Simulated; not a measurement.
## MnO under changes of volume

One of the cells (10.999 Å³/atom); the others are scaled copies at fixed shape and fractional positions:

```
Mn O
1.0
     0.00000    2.22391    2.22391
     2.22391    0.00000    2.22391
     2.22391    2.22391    0.00000
Mn O
1 1
Direct
  0.00000 0.00000 0.00000
  0.50000 0.50000 0.50000
```

The cell is a database's computed one.

```yaml
Program: an electronic-structure code
Functional: r2SCAN
Potentials_or_basis: all-electron LAPW, scalar-relativistic
Cutoff: 324 eV (chosen from the basis error)
Basis_error_allowed: 0.001 eV/atom
k_mesh: 10 × 10 × 10
Occupations: fermi-dirac, width 0.05 eV
Spin: collinear spin, ferromagnetic start
Starting_moments: "[4.0, 0.0] μB"
```

```csv
volume (Å³/atom),energy over the lowest point (meV/atom),pressure (GPa),moment (μB per cell)
10.339,?,?,?
10.559,10.06,7.2,4.99
10.779,2.56,3.5,4.99
10.999,0.00,0.1,5.00
11.219,2.02,-3.1,5.00
11.439,8.22,-5.9,5.00
11.659,18.14,-8.5,5.00
```

Task: What does the run at 10.339 Å³/atom give?

Result: Energy over the lowest point 22.89 meV/atom; pressure 11.1 GPa; moment 4.97 μB per cell.

Worked out: A Birch-Murnaghan fit of order 3 (a polynomial in V^(-2/3)) to the other rows has its minimum at 11.01 Å³/atom with B0 = V·E''(V) = 165 GPa and B' = 3.6. It gives 23.07 meV/atom at 10.339 Å³/atom, against the run's 22.89, and -dE/dV = 11.6 GPa, against 11.1. A straight line through the other rows of the moment, of slope 0.0104 μB per Å³/atom, extrapolates to 4.99 μB, against the run's 4.97.

Energies are extrapolated to zero smearing.

Caveats: a cell with one magnetic atom can't hold antiferromagnetic order, which such compounds often take.

Time and hardware: 7 timed runs behind this (r2SCAN single point; inputs of 2 atoms) needed 14 to 17 s of wall time each (median 16 s), on 2 threads of Intel Xeon at 2.6 GHz (Ice Lake). Launch command: `dft run input.yaml --threads 2 --pin off --max-ram 6144MiB --backend cpu --events-out ev --progress --plain --runs-dir out`. The hosts were shared, so the times are rough. The program was a development build.
